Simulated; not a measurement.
## Notes on Na3Sb

```
Sb Na
1.0
     5.33219    0.00000    0.00000
    -2.66609    4.61782    0.00000
     0.00000    0.00000    9.45555
Sb Na
2 6
Direct
  0.33330 0.66670 0.25000
  0.66660 0.33330 0.75000
  0.00000 0.00000 0.25000
  0.00000 0.00000 0.75000
  0.33330 0.66670 0.58300
  0.66660 0.33330 0.08300
  0.33330 0.66670 0.91700
  0.66670 0.33340 0.41700
```

Method: PBE, no spin polarisation; PAW, plane waves to 420 eV, 7×7×4 Γ-centred mesh, fermi-dirac occupations (width 0.1 eV), atoms fixed.

Contacts: Sb–Na at 3.08 Å: least valence density 0.09 e/Å³ and ELF 0.05 there, a closed-shell (ionic or weak) contact. Na–Na at 3.16 Å: least valence density 0.03 e/Å³ and ELF 0.05 there, so no covalent bond. These are pseudo-fields; inside the PAW spheres they differ from the all-electron ones.
Formation energy: -0.44 eV an atom against the elements' usual phases (free molecules for gases, crystals otherwise, with no correction for O₂ or N₂), so it is bound against them; other compounds may still compete. Relaxing would lower it.
Forces: Nearly at rest: the largest force is 0.009 eV/Å.
Band edges: Within 0.7 eV of the edges, the states project mainly on Sb p (93 %) below the gap and on Na s (49 %), Sb s (28 %) and Sb p (20 %) above it.
Charges: Bader charges in e: Na +0.74, Sb -2.22. In the mean Na gives up most and Sb takes most.
Electronic structure: The gap is 0.46 eV, direct at the points sampled.
Stress: The pressure is 0.5 GPa (compression positive), so with the atoms held at these fractions the cell is close to zero pressure.

Origin: a database entry at a rescaled volume. Caveats: no spin-orbit coupling, which can shift this gap by tenths of an eV.

The run behind this (8 atoms in its input) took 84 s (wall time) on one thread (processor not recorded). The program was a development build.
